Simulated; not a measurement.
# Ta: the effect of functional

Crystal: Ta.

```
Ta
1.0
     2.86117    0.00000    0.00000
    -1.43059    2.47785    0.00000
     0.00000    0.00000    5.09645
Ta
2
Direct
  0.33333 0.66667 0.25000
  0.66667 0.33333 0.75000
```

This isn't the form of Ta at room conditions, which is bcc.

The cell isn't the ideal one: volume scaled by 0.96.

Alike in all runs:

| Property | Result |
| --- | --- |
| Program | unnamed code |
| Task | single point |
| Potentials or basis | all-electron LAPW, scalar-relativistic |
| Basis error allowed | 0.001 eV/atom |
| k mesh | 11 × 11 × 5 |
| Occupations | fermi-dirac, width 0.05 eV |
| Spin | no spin polarisation |

```tsv
functional	cutoff	pressure (GPa)
LDA	262 eV (chosen from the basis error)	-4.7
PBEsol	261 eV (chosen from the basis error)	?
r2SCAN	261 eV (chosen from the basis error)	4.4
```

**Question.** What does the run with functional PBEsol give?

**Answer.** Pressure 0.3 GPa.

Wall time of the runs with 2 atoms in the input: LDA single point, 33 s; PBEsol single point, 35 s; r2SCAN single point, 40 s. They ran on one thread of Arm Neoverse N1. This isn't a like-for-like benchmark. The hosts were shared, so the times are rough. The program was a development build.
